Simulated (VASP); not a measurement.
# PtS (P4_2/mmc) in VASP: further runs

One crystal, PtS, is run at these levels: PBEsol; tasks: single point.

Program: VASP 6.6.1. These are calculated values, not measurements. Logs are shortened: lines on timing, memory, paths and dates and some standing lists are left out, and cuts for length are marked.

**1. Starting point**

Symmetry: P4_2/mmc, No. 131, tetragonal system. The conventional cell has a = 3.494 Å, b = 3.494 Å, c = 6.116 Å, α = 90.00°, β = 90.00°, γ = 90.00°. Around Pt (site symmetry mmm) lie 4 S at 2.32 Å. S (site symmetry -4m2) is surrounded by 4 Pt at 2.32 Å.

The cell comes from a database or a generator and needn't be the stable form of this composition.

**2. Single point, PBEsol**

File INCAR:

```
PREC = Accurate
ENCUT = 350
EDIFF = 1E-6
ISMEAR = 0
SIGMA = 0.05
LREAL = F
LASPH = T
NELM = 100
ALGO = Normal
ISIF = 2
LWAVE = F
LCHARG = F
GGA = PS
NBANDS = 24
ADDGRID = F
```

File KPOINTS:

```
Automatic mesh
0
Gamma
  2 2 2
```

File POSCAR:

```
PtS
1.0
    3.4944617300      0.0000000000      0.0000000000
    0.0000000000      3.4944617300      0.0000000000
    0.0000000000      0.0000000000      6.1162938900
Pt S
2 2
Direct
    0.0000000000      0.5000000000      0.0000000000
    0.5000000000      0.0000000000      0.5000000000
    0.0000000000      0.0000000000      0.2500000000
    0.0000000000      0.0000000000      0.7500000000
```

Potentials or basis: VASP PAW PBE potentials, release 64 (Pt, S).

The run is started by

```console
$ cat potpaw_PBE.64/Pt/POTCAR potpaw_PBE.64/S/POTCAR > POTCAR
$ mpirun -np 1 vasp_std > vasp.out
```

OUTCAR:

```text
PREC = Accurate
   ENCUT = 350
   EDIFF = 1E-6
   ISMEAR = 0
   LREAL = F
   LASPH = T
   NELM = 100
   ISIF = 2
   GGA = PS

 Found      6 irreducible k-points:

 Following reciprocal coordinates:
            Coordinates               Weight
  0.000000  0.000000  0.000000      1.000000
  0.500000  0.000000  0.000000      2.000000
  0.500000  0.500000  0.000000      1.000000
  0.000000  0.000000  0.500000      1.000000
  0.500000  0.000000  0.500000      2.000000
  0.500000  0.500000  0.500000      1.000000
   k-points           NKPTS =      6   k-points in BZ     NKDIM =      6   number of bands    NBANDS=     24
   number of dos      NEDOS =    301   number of ions     NIONS =      4
   total plane-waves  NPLWV =  23040
   dimension x,y,z NGX =    24 NGY =   24 NGZ =   40
   dimension x,y,z NGXF=    48 NGYF=   48 NGZF=   80
   ions per type =               2   2
   NGX,Y,Z   is equivalent  to a cutoff of  11.42, 11.42, 10.87 a.u.
   NGXF,Y,Z  is equivalent  to a cutoff of  22.84, 22.84, 21.74 a.u.
 SYSTEM =  unknown system
   PREC   = accura    normal or accurate (medium, high low for compatibility)
   ISTART =      0    job   : 0-new  1-cont  2-samecut
   ICHARG =      2    charge: 1-file 2-atom 10-const
   ISPIN  =      1    spin polarized calculation?
   LNONCOLLINEAR =      F non collinear calculations
   LSORBIT =      F    spin-orbit coupling
   LASPH  =      T    aspherical Exc in radial PAW
   ENCUT  =  350.0 eV  25.72 Ry    5.07 a.u.   5.33  5.33  9.33*2*pi/ulx,y,z
   NELM   =    100;   NELMIN=  2; NELMDL= -5     # of ELM steps
   EDIFF  = 0.1E-05   stopping-criterion for ELM
   LREAL  =      F    real-space projection
   EDIFFG = 0.1E-04   stopping-criterion for IOM
   NSW    =      0    number of steps for IOM
   IBRION =     -1    ionic relax: 0-MD 1-quasi-New 2-CG
   NFREE  =      0    steps in history (QN), initial steepest desc. (CG)
   ISIF   =      2    stress and relaxation
   ISYM   =      2    0-nonsym 1-usesym 2-fastsym
   POTIM  = 0.5000    time-step for ionic-motion
   TEBEG  =    0.0;   TEEND  =   0.0 temperature during run
   PSTRESS=    0.0 pullay stress
   NELECT =      32.0000    total number of electrons
   NUPDOWN=      -1.0000    fix difference up-down
   EMIN   =  10.00;   EMAX   =-10.00  energy-range for DOS
   EFERMI =   0.00;   METHOD = LEGACY
   ISMEAR =     0;   SIGMA  =   0.05  broadening in eV -4-tet -1-fermi 0-gaus
   EFERMI_NEDOS =   21; number of points for ismear=-14 and -15
   IALGO  =     38    algorithm
   IMIX   =      4    mixing-type and parameters
     AMIX     =   0.40;   BMIX     =  1.00
     AMIX_MAG =   1.60;   BMIX_MAG =  1.00
  volume/ion in A,a.u.               =      18.67       126.00
  Fermi-wavevector in a.u.,A,eV,Ry     =   1.234171  2.332244 20.724081  1.523177
  Thomas-Fermi vector in A             =   2.368871
   LORBIT       =      0    0 simple, 1 ext, 2 COOP (PROOUT), +10 PAW based schemes
   GGA     = PS    functional components
   LHFCALC =     F    Hartree Fock is set to
   AEXX    =    0.0000 exact exchange contribution
   IVDW    =     0    specifies the selected vdW correction
   LEPSILON=     F    determine dielectric tensor
   LRPA    =     F    only Hartree local field effects (RPA)
 non-spin polarized calculation
 Gauss-broadening in eV      SIGMA  =   0.05
  energy-cutoff  :      350.00
  volume of cell :       74.69
 maximum number of plane-waves:      1122
 NGX is ok and might be reduce to    24
   NGX = 11   NGY = 11   NGZ = 19

 number of electron      31.9999988 magnetization

 Free energy of the ion-electron system (eV)
  ---------------------------------------------------
  ext. energy  EPLUGINS =         0.00000000
  ---------------------------------------------------
  free energy    TOTEN  =       -23.88582462 eV

  energy without entropy =      -23.88582427  energy(sigma->0) =      -23.88582445

 E-fermi :   6.9071     XC(G=0): -10.9907

 val. band max:        6.7442362058   @ k =   0.5000   0.5000   0.0000
 cond. band min:       7.0647071774   @ k =   0.5000   0.5000   0.0000
 fundamental gap:      0.3204709716
 Fermi energy:         6.9070591426

 k-point     1 :       0.0000    0.0000    0.0000
  band No.  band energies     occupation
      1      -8.7490      2.00000
      2      -6.5861      2.00000
      3      -2.1994      2.00000
      4       0.3945      2.00000
      5       0.3945      2.00000
      6       2.3787      2.00000
[... 16 lines left out ...]
     23      14.2216      0.00000
     24      14.2216      0.00000

 k-point     2 :       0.5000    0.0000    0.0000
  band No.  band energies     occupation
      1      -7.8686      2.00000
      2      -6.8097      2.00000
      3      -0.7381      2.00000
      4      -0.5304      2.00000
      5       0.6378      2.00000
      6       1.3832      2.00000
[... 16 lines left out ...]
     23      15.5321      0.00000
     24      16.0835      0.00000

 k-point     3 :       0.5000    0.5000    0.0000
  band No.  band energies     occupation
      1      -7.0017      2.00000
      2      -6.8577      2.00000
      3      -0.4168      2.00000
      4      -0.4168      2.00000
      5       0.5548      2.00000
      6       1.2396      2.00000
[... 16 lines left out ...]
     23      13.7648      0.00000
     24      15.9978      0.00000

 k-point     4 :       0.0000    0.0000    0.5000
  band No.  band energies     occupation
      1      -7.9175      2.00000
      2      -7.9175      2.00000
      3       0.3014      2.00000
      4       0.3014      2.00000
      5       0.4543      2.00000
      6       0.4543      2.00000
[... 16 lines left out ...]
     23      16.9479      0.00000
     24      16.9480      0.00000

 k-point     5 :       0.5000    0.0000    0.5000
  band No.  band energies     occupation
      1      -7.8759      2.00000
      2      -6.8012      2.00000
      3      -0.7738      2.00000
      4      -0.4809      2.00000
      5       0.4213      2.00000
      6       1.4658      2.00000
[... 16 lines left out ...]
     23      14.9855      0.00000
     24      15.2987      0.00000

 k-point     6 :       0.5000    0.5000    0.5000
  band No.  band energies     occupation
      1      -6.9325      2.00000
      2      -6.9325      2.00000
      3       0.2282      2.00000
      4       0.2282      2.00000
      5       0.8939      2.00000
      6       0.8939      2.00000
[... 16 lines left out ...]
     23      15.3709      0.00000
     24      15.3709      0.00000

------------------------ aborting loop because EDIFF is reached ----------------------------------------

  FORCE on cell =-STRESS in cart. coord.  units (eV):
  Direction    XX          YY          ZZ          XY          YZ          ZX
  --------------------------------------------------------------------------------------
  -------------------------------------------------------------------------------------
  Total        1.7502741      1.7502741     -4.3261831      0.0000000      0.0000000      0.0000000
  in kB       37.5463502     37.5463502    -92.8039698      0.0000000      0.0000000      0.0000000
  external PRESSURE =      -5.9037564 kB  Pullay stress =       0.0000000 kB

 VOLUME and BASIS-vectors are now :
 -----------------------------------------------------------------------------
  energy-cutoff  :      350.00
  volume of cell :       74.69
      direct lattice vectors                 reciprocal lattice vectors
     3.494461730  0.000000000  0.000000000     0.286167106  0.000000000  0.000000000
     0.000000000  3.494461730  0.000000000     0.000000000  0.286167106  0.000000000
     0.000000000  0.000000000  6.116293890     0.000000000  0.000000000  0.163497703

 POSITION                                       TOTAL-FORCE (eV/Angst)
 -----------------------------------------------------------------------------------
      0.00000      1.74723      0.00000         0.000000      0.000000      0.000000
      1.74723      0.00000      3.05815         0.000000      0.000000      0.000000
      0.00000      0.00000      1.52907         0.000000      0.000000      0.000000
      0.00000      0.00000      4.58722         0.000000      0.000000     -0.000000
 -----------------------------------------------------------------------------------
    total drift:                                0.000000      0.000000     -0.000000

  FREE ENERGIE OF THE ION-ELECTRON SYSTEM (eV)
  ---------------------------------------------------
  free  energy   TOTEN  =       -23.8858246189 eV

  energy  without entropy=      -23.8858242742  energy(sigma->0) =      -23.88582445
```

OSZICAR:

```text
N       E                     dE             d eps       ncg     rms          rms(c)
DAV:   1     0.126261364759E+03    0.12626E+03   -0.11789E+04   288   0.877E+02
DAV:   2    -0.194496888217E+02   -0.14571E+03   -0.13581E+03   360   0.210E+02
DAV:   3    -0.248252059167E+02   -0.53755E+01   -0.53202E+01   352   0.406E+01
DAV:   4    -0.248860825453E+02   -0.60877E-01   -0.60863E-01   352   0.492E+00
DAV:   5    -0.248872352035E+02   -0.11527E-02   -0.11526E-02   352   0.670E-01    0.202E+01
DAV:   6    -0.240069445034E+02    0.88029E+00   -0.22940E+00   304   0.111E+01    0.102E+01
DAV:   7    -0.239055439763E+02    0.10140E+00   -0.18327E-01   312   0.301E+00    0.448E+00
DAV:   8    -0.238861606488E+02    0.19383E-01   -0.30777E-02   328   0.125E+00    0.412E-01
DAV:   9    -0.238858277780E+02    0.33287E-03   -0.15956E-03   328   0.244E-01    0.250E-01
DAV:  10    -0.238858364525E+02   -0.86745E-05   -0.44244E-04   312   0.126E-01    0.358E-02
DAV:  11    -0.238858229002E+02    0.13552E-04   -0.37806E-05   352   0.375E-02    0.178E-02
DAV:  12    -0.238858245765E+02   -0.16763E-05   -0.61601E-06   344   0.122E-02    0.487E-03
DAV:  13    -0.238858246189E+02   -0.42424E-07   -0.19252E-07   192   0.253E-03
   1 F= -.23885825E+02 E0= -.23885824E+02  d E =-.344714E-06
```

stdout:

```text
POSCAR found type information on POSCAR PtS
 POSCAR found :  2 types and       4 ions
 scaLAPACK will be used
 -----------------------------------------------------------------------------
|                                                                             |
|                                                                             |
|     You enforced a specific xc type in the INCAR file but a different       |
|     I HOPE YOU KNOW WHAT YOU ARE DOING!                                     |
|                                                                             |
 -----------------------------------------------------------------------------

 LDA part: xc-table for (Slater+PW92), standard interpolation
 POSCAR, INCAR and KPOINTS ok, starting setup
 FFT: planning ... GRIDC
 FFT: planning ... GRID_SOFT
 FFT: planning ... GRID
 WAVECAR not read
 entering main loop
```

Wall time 7.2 s (1 thread of Intel Xeon Platinum 8375C at 2.90GHz (Ice Lake), shared host); peak memory 0.15 GiB.

These settings aren't checked as converged: the numbers below hold their error.

What came out:

| Property | Result |
| --- | --- |
| Free energy | -23.8858 eV |
| Pressure | -0.6 GPa |
| Band gap on the k mesh | 0.32 eV, direct |

Caveat: the k mesh is coarse (spacing up to 0.90 Å⁻¹), so the values aren't converged; the PAW data sets were made with another functional, which shifts forces and pressure a little; spin-orbit coupling is left out, which moves the levels of the heavy elements.

**3. Single point, PBEsol**

INCAR, as its differences from that of step 2:

```diff
@@ -1,3 +1,3 @@
 PREC = Accurate
-ENCUT = 350
+ENCUT = 400
 EDIFF = 1E-6
```

KPOINTS is that of step 2.

POSCAR is that of step 2.

Potentials or basis: VASP PAW PBE potentials, release 64 (Pt, S).

The run is started by

```console
$ cat potpaw_PBE.64/Pt/POTCAR potpaw_PBE.64/S/POTCAR > POTCAR
$ mpirun -np 1 vasp_std > vasp.out
```

Run time: 7.1 s. Hardware: 1 thread of Intel Xeon Platinum 8375C at 2.90GHz (Ice Lake), shared host; peak memory 0.15 GiB.

The run converged, but some of its settings lie outside the range that counts as converged, so its numbers aren't taken as properties of the crystal.

What came out:

```yaml
Free_energy: -23.8864 eV
Pressure: -0.3 GPa
Band_gap_on_the_k_mesh: 0.32 eV, direct
```

Caveat: the k mesh is coarse (spacing up to 0.90 Å⁻¹), so the values aren't converged; the PAW data sets were made with another functional, which shifts forces and pressure a little; spin-orbit coupling is left out, which moves the levels of the heavy elements.

**4. Single point, PBEsol**

INCAR, as its differences from that of step 3:

```diff
@@ -1,3 +1,3 @@
 PREC = Accurate
-ENCUT = 400
+ENCUT = 700
 EDIFF = 1E-6
```

File KPOINTS:

```
Automatic mesh
0
Gamma
  2 2 1
```

POSCAR is that of step 3.

The run is started by

```console
$ cat potpaw_PBE.64/Pt/POTCAR potpaw_PBE.64/S/POTCAR > POTCAR
$ mpirun -np 1 vasp_std > vasp.out
```

Run time: 10 s. Hardware: 1 thread of Intel Xeon Platinum 8375C at 2.90GHz (Ice Lake), shared host; peak memory 0.21 GiB.

These settings aren't checked as converged: the numbers below hold their error.

What came out:

```
Free energy            : -23.4441 eV
Pressure               : 0.8 GPa
Band gap on the k mesh : 0.34 eV, direct
```

Caveat: the k mesh is coarse (spacing up to 1.03 Å⁻¹), so the values aren't converged; the PAW data sets were made with another functional, which shifts forces and pressure a little; spin-orbit coupling is left out, which moves the levels of the heavy elements; an odd mesh through Γ misses points on the zone boundary, where band edges often lie.
